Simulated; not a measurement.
HgSe: stiffness from a series of strains

```
CELL_PARAMETERS angstrom
0.00000 3.03600 3.03600
3.03600 0.00000 3.03600
3.03600 3.03600 0.00000
ATOMIC_POSITIONS crystal
Hg 0.00000 0.00000 0.00000
Se 0.75000 0.75000 0.75000
```

Atom numbers follow the list: Hg1, Se2.

The conventional cell has a = 6.072 Å, b = 6.072 Å, c = 6.072 Å, α = 90.00°, β = 90.00°, γ = 90.00°. Around Hg (atom 1) lie 4 Se at 2.63 Å. Around Se (atom 2) lie 4 Hg at 2.63 Å.

The cell is COD entry 1538962, as deposited and not checked against the literature; nothing was relaxed.

No spin–orbit coupling, which matters for the heavy atoms here.

Level of theory: DFT, PBEsol, all-electron LAPW, scalar-relativistic.

The runs use a Γ-centred 9×9×9 k mesh, Fermi–Dirac smearing of 0.02 eV, basis error target 0.25 meV/atom, no spin polarisation.

The strain is applied along the Cartesian axes of the cell as listed (γ is the engineering shear, twice εxy = εyz = εzx). Fractional coordinates are held (clamped ions).

σ is the change of stress from the unstrained cell, whose pressure is 1.68 GPa (positive in compression); in σ tension is positive, so slopes are stress–strain coefficients at that pressure. In a metal the k mesh adds noise.

Only quantities that a quadratic follows smoothly over the whole series are listed; rougher ones are left out.

```
      γ  σxy (GPa)
-0.0200      -1.00
-0.0100      -0.49
 0.0000       0.00
 0.0200       0.91
```

Fit the series and read off the stiffness at zero strain.

Least-squares fits y = p0 + p1 x + p2 x² to the rows give σxy (GPa): p1 = 47.8, p2 = -110. So C44 (clamped ions) = 48 GPa.

One run, at γ = 0.0100, is withheld. Predict its row.

The fits give 0.47; the run gave 0.47.

Cost: 5 timed runs behind this (inputs of 2 atoms) needed 50 to 61 s of wall time each (median 51 s), on one thread of Arm Neoverse V2 or Intel Xeon 6975P-C (Granite Rapids). Launch command: `dft run input.yaml --threads 1 --pin off --max-ram 3072MiB --backend cpu --events-out ev --progress --plain --runs-dir out`. The hosts were shared with other jobs. The program was a development build.
